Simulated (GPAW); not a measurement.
**AgCl (Chlorargyrite): equation of state with r2SCAN**

Crystal: AgCl (Chlorargyrite).

```
CELL_PARAMETERS angstrom
0.00000 2.73500 2.73500
2.73500 0.00000 2.73500
2.73500 2.73500 0.00000
ATOMIC_POSITIONS crystal
Ag 0.00000 0.00000 0.00000
Cl 0.50000 0.50000 0.50000
```

```yaml
Program: GPAW 26.7.0
Task: equation of state
Functional: r2SCAN
Potentials_or_basis: GPAW PAW data sets (gpaw-data 1.2.1)
Cutoff: 600 eV
Basis: pw
k_mesh: 8 × 8 × 8
Occupations: fermi-dirac, width 0.05 eV
Spin: no spin polarisation
```

```yaml
Equilibrium_volume: "21.43 Å³/atom (rough: see the caveat)"
Bulk_modulus: 51 GPa (rough)
```

Energy against volume, from the lowest point:
```tsv
volume (Å³/atom)	energy (meV/atom)
19.231	44.33
19.640	28.07
20.049	15.93
20.458	7.49
20.868	2.28
21.277	0.00
21.686	0.29
```

Wall time 9.1 min on 1 thread of Arm Neoverse V2 (shared host), peak memory 0.97 GiB.

Caveat: the PAW data sets were made with another functional, which shifts forces and pressure a little.
